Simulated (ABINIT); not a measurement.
# Au (Fm-3m) in ABINIT: a series of runs, part 2 of 2

ABINIT 10.8.3 (patched build). Earlier steps stand in the parts before.

## 3. Equation of state, revPBE+D3

The input, run.abi:

```
# Datasets: one volume each
ndtset 7
getwfk -1
scalecart1 3*0.9795861087
scalecart2 3*0.9864848297
scalecart3 3*0.9932883884
scalecart4 3*1.0000000000
scalecart5 3*1.0066227096
scalecart6 3*1.0131594038
scalecart7 3*1.0196128224

# Pseudopotentials
pp_dirpath "./"
pseudos "Au.GGA_PBE-JTH.xml"

# Structure
acell 3*1.0 Angstrom
rprim
     0.0000000000     2.0350000000     2.0350000000
     2.0350000000     0.0000000000     2.0350000000
     2.0350000000     2.0350000000     0.0000000000
ntypat 1
znucl 79
natom 1
typat 1
xred
     0.0000000000     0.0000000000     0.0000000000

# Plane-wave basis
ecut 680.284656 eV
pawecutdg 47.0

# k points
kptopt 1
ngkpt 11 11 11
nshiftk 1
shiftk 0.0 0.0 0.0

# Exchange and correlation
ixc 14
vdw_xc 6

# Bands and occupations
nband 10
occopt 3
tsmear 0.05 eV

# SCF cycle
nstep 100
tolvrs 1.0e-9

# Output
iomode 3
prtwf 1
prtden 0
prteig 0
prtebands 0
```

Potentials or basis: JTH PAW PBE v2.0.

Started as:

```
$ abinit run.abi > log 2>&1
```

run.abo:

```text
.Version 10.8.3 of ABINIT
 DATASET    1 : space group Fm -3 m (#225); Bravais cF (face-center cubic)
================================================================================
 Values of the parameters that define the memory need for DATASET  1.
     intxc =       0    ionmov =       0      iscf =      17    lmnmax =      18
     lnmax =       6     mgfft =      24  mpssoang =       3    mqgrid =    3001
     natom =       1  nloc_mem =       2    nspden =       1   nspinor =       1
    nsppol =       1      nsym =      48    n1xccc =       1    ntypat =       1
    occopt =       3   xclevel =       2
       mpw =         649          nfft =       13824          nkpt =          56
 PAW method is used; the additional fine FFT grid is defined by:
   mgfftf=        36    nfftf =     46656
================================================================================
================================================================================
[... 71 lines left out ...]
 DATASET    7 : space group Fm -3 m (#225); Bravais cF (face-center cubic)
================================================================================
 Values of the parameters that define the memory need for DATASET  7.
     intxc =       0    ionmov =       0      iscf =      17    lmnmax =      18
     lnmax =       6     mgfft =      27  mpssoang =       3    mqgrid =    3001
     natom =       1  nloc_mem =       2    nspden =       1   nspinor =       1
    nsppol =       1      nsym =      48    n1xccc =       1    ntypat =       1
    occopt =       3   xclevel =       2
       mpw =         736          nfft =       19683          nkpt =          56
 PAW method is used; the additional fine FFT grid is defined by:
   mgfftf=        36    nfftf =     46656
================================================================================
================================================================================

--------------------------------------------------------------------------------
------------- Echo of variables that govern the present computation ------------
--------------------------------------------------------------------------------
 -outvars: echo values of preprocessed input variables --------
            acell      1.8897261259E+00  1.8897261259E+00  1.8897261259E+00 Bohr
              amu      1.96966540E+02
             ecut      2.50000000E+01 Hartree
[... 111 lines left out ...]
         ecut(hartree)=     47.000   => boxcut(ratio)=   2.18961

--- Pseudopotential description ------------------------------------------------
- pspini: atom type   1  psp file is ./Au.GGA_PBE-JTH.xml
 Pseudopotential format is: paw10
 basis_size (lnmax)=  6 (lmn_size= 18), orbitals=   0   0   1   1   2   2
 Spheres core radius: rc_sph= 2.50869560
 Shapefunction is SIN type: shapef(r)=[sin(pi*r/rshp)/(pi*r/rshp)]**2
 Radius for shape functions =  2.26305713
 Compensation charge density is not taken into account in XC energy/potential

   3.87212569E+02                                ecore*ucvol(ha*bohr**3)
--------------------------------------------------------------------------------

[... 1240 lines left out ...]
-Cartesian components of stress tensor (GPa)         [Pressure= -2.6824E+00 GPa]
- sigma(1 1)=  2.68244296E+00  sigma(3 2)=  0.00000000E+00
- sigma(2 2)=  2.68244296E+00  sigma(3 1)=  0.00000000E+00
- sigma(3 3)=  2.68244296E+00  sigma(2 1)=  0.00000000E+00

== END DATASET(S) ==============================================================
================================================================================

 -outvars: echo values of variables after computation  --------
            acell      1.8897261259E+00  1.8897261259E+00  1.8897261259E+00 Bohr
           etotal1    -3.4148062411E+01
           etotal2    -3.4149175249E+01
           etotal3    -3.4149961021E+01
           etotal4    -3.4150464887E+01
           etotal5    -3.4150726578E+01
           etotal6    -3.4150780664E+01
           etotal7    -3.4150655414E+01
            fcart1    -0.0000000000E+00 -0.0000000000E+00 -0.0000000000E+00
            fcart2    -0.0000000000E+00 -0.0000000000E+00 -0.0000000000E+00
            fcart3    -0.0000000000E+00 -0.0000000000E+00 -0.0000000000E+00
            fcart4    -0.0000000000E+00 -0.0000000000E+00 -0.0000000000E+00
            fcart5    -0.0000000000E+00 -0.0000000000E+00 -0.0000000000E+00
            fcart6    -0.0000000000E+00 -0.0000000000E+00 -0.0000000000E+00
            fcart7    -0.0000000000E+00 -0.0000000000E+00 -0.0000000000E+00
            rprim1     0.0000000000E+00  1.9934577312E+00  1.9934577312E+00
                       1.9934577312E+00  0.0000000000E+00  1.9934577312E+00
                       1.9934577312E+00  1.9934577312E+00  0.0000000000E+00
[... 17 lines left out ...]
                       2.0749120936E+00  2.0749120936E+00  0.0000000000E+00
           strten1    -5.6662904537E-04 -5.6662904537E-04 -5.6662904537E-04
                       0.0000000000E+00  0.0000000000E+00  0.0000000000E+00
           strten2    -4.1309894245E-04 -4.1309894245E-04 -4.1309894245E-04
                       0.0000000000E+00  0.0000000000E+00  0.0000000000E+00
           strten3    -2.7946900511E-04 -2.7946900511E-04 -2.7946900511E-04
                       0.0000000000E+00  0.0000000000E+00  0.0000000000E+00
           strten4    -1.6471559048E-04 -1.6471559048E-04 -1.6471559048E-04
                       0.0000000000E+00  0.0000000000E+00  0.0000000000E+00
           strten5    -6.6495486234E-05 -6.6495486234E-05 -6.6495486234E-05
                       0.0000000000E+00  0.0000000000E+00  0.0000000000E+00
           strten6     1.8285102031E-05  1.8285102031E-05  1.8285102031E-05
                       0.0000000000E+00  0.0000000000E+00  0.0000000000E+00
           strten7     9.1174383024E-05  9.1174383024E-05  9.1174383024E-05
                       0.0000000000E+00  0.0000000000E+00  0.0000000000E+00
 Calculation completed.
```

What came out:

- Equilibrium volume: 17.45 Å³/atom
- Bulk modulus: 123 GPa
- Pressure derivative of the bulk modulus: 7.1

Energy against volume, from the lowest point:
| volume (Å³/atom) | energy (meV/atom) |
| --- | --- |
| 15.843 | 73.97 |
| 16.181 | 43.69 |
| 16.518 | 22.30 |
| 16.855 | 8.59 |
| 17.192 | 1.47 |
| 17.529 | 0.00 |
| 17.866 | 3.41 |

Caveat: pressures at fixed basis lie under the slope of the energies; the PAW data sets were made with another functional, which shifts forces and pressure a little. The run has no spin-orbit coupling, so splittings on Au are missing.

## 4. Equation of state, PBE

run.abi, as its differences from that of step 3:

```diff
@@ -29,3 +29,3 @@
 # Plane-wave basis
-ecut 680.284656 eV
+ecut 25.0
 pawecutdg 47.0
@@ -39,4 +39,3 @@
 # Exchange and correlation
-ixc 14
-vdw_xc 6
+ixc 11
 
@@ -45,3 +44,3 @@
 occopt 3
-tsmear 0.05 eV
+tsmear 0.00183747
```

Started as:

```
$ abinit run.abi > log 2>&1
```

Results (log left out):

```
Equilibrium volume : 17.98 Å³/atom (rough: see the caveat)
Bulk modulus       : 141 GPa (rough)
```

Energy against volume, from the lowest point:
```csv
volume (Å³/atom),energy (meV/atom)
15.843,149.78
16.181,101.11
16.518,63.56
16.855,35.80
17.192,16.62
17.529,4.99
17.866,0.00
```

Caveat: pressures at fixed basis lie under the slope of the energies; the minimum lies near or beyond the end of the volumes run.

## 5. Comparison with measurements

Step 3. Against the measured bulk modulus of Au, 167 GPa (quoted in “Exploring toroidal anvil profiles for larger sample volumes above 4 Mbar”, 2024, pmc:11102561), the calculated 123 GPa is off by -26.1 %. The fit is for a static lattice scaled at fixed shape and fixed fractional positions.
